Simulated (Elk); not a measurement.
Ti L2,3-edge absorption of TiBr2

```
CELL_PARAMETERS angstrom
3.62900 0.00000 0.00000
-1.81450 3.14281 0.00000
0.00000 0.00000 6.49200
ATOMIC_POSITIONS crystal
Ti 0.00000 0.00000 0.00000
Br 0.33333 0.66667 0.25000
Br 0.66667 0.33333 0.75000
```

Atom numbers follow the list: Ti1, Br2, Br3.

The conventional cell has a = 3.629 Å, b = 3.629 Å, c = 6.492 Å, α = 90.00°, β = 90.00°, γ = 120.00°. Ti (atom 1) is surrounded by 6 Br at 2.65 Å. Br (atom 2) has 3 Ti at 2.65 Å as nearest neighbours.

The cell comes from COD entry 1535971, which wasn't checked; take it as a given geometry. Its inner coordinates are ideal values, not refined ones.

All numbers below come from Elk 11.2.3 with local patches, DFT, PBE, all-electron APW+lo, Dirac cores, scalar-relativistic bands with second-variational spin-orbit coupling.

Settings: a Γ-centred 9×9×5 k mesh, Fermi–Dirac smearing of 0.272 eV, R·Kmax = 8 on the mean sphere radius, lmax = 10, no spin polarisation; no run of a second program bears this one out, and levels, gaps and moments can depend on Elk's basis and start; second-variational spin–orbit splittings of p shells run somewhat low.

The Ti 2p shell is put among the bands by a local orbital, and Im ε is summed over dipole transitions between independent particles: no core hole and no many-body shifts, Lorentzian width 0.27 eV, then smoothed by a Gaussian of σ = 0.45 eV. The mean is that of the xx, yy and zz components. Energies count from the threshold (the core level to the lowest empty state), 437 eV on the Kohn–Sham scale; measured edges lie higher. Transitions from the deeper spin–orbit partner start 5.7 eV higher, and overlap the range shown. Heights depend on the basis, and the smearing of the occupations adds weight just under the threshold. Peak positions grow less certain, by 1 to 2 eV, past some 12 eV over an onset, and fine ripples come from the finite k mesh.

Intensity scaled to 100 at the maximum of the mean:

```
E − threshold (eV)  mean  E ∥ x  E ∥ y  E ∥ z
              -1.4     6      6      6      6
              -0.9    13     13     13     13
              -0.3    31     31     31     29
               0.2    60     63     63     55
               0.8    91     93     93     86
               1.3    99     97     97    103
               1.9    74     70     70     81
               2.4    36     34     34     40
               3.0    15     14     14     16
               3.5     9      9      9      9
               4.1     9     10     10      8
               4.6    11     12     12     10
               5.2    17     18     18     16
               5.7    30     31     31     27
               6.3    48     50     50     44
               6.8    60     60     60     60
               7.4    56     54     54     59
               7.9    37     36     36     40
               8.5    21     20     20     23
               9.0    14     14     14     15
               9.6    12     12     12     12
              10.1    11     11     11     10
              10.7    10     10     10      9
              11.2     9     10     10      8
              11.8    10     10     10      9
              12.3    12     12     12     11
              12.9    13     13     13     13
              13.4    14     14     14     14
              14.0    14     14     14     15
              14.5    13     13     13     14
              15.1    12     12     12     12
              15.6    10     11     11     10
              16.2    10     10     10     10
              16.7    11     11     11     11
              17.3    11     11     11     11
              17.8    11     11     11     11
```

Q: List the distinct peaks of the mean spectrum (prominence of 5 units or more within this range), on the full energy grid.

A: 1.2 eV (100), 7.0 eV (61).

The Elk run behind this (3 atoms in its input) took 8.8 min of wall time on one thread of Arm Neoverse V1. Command: `OMP_NUM_THREADS=1 elk`. The host was shared with other jobs, which can slow a run.
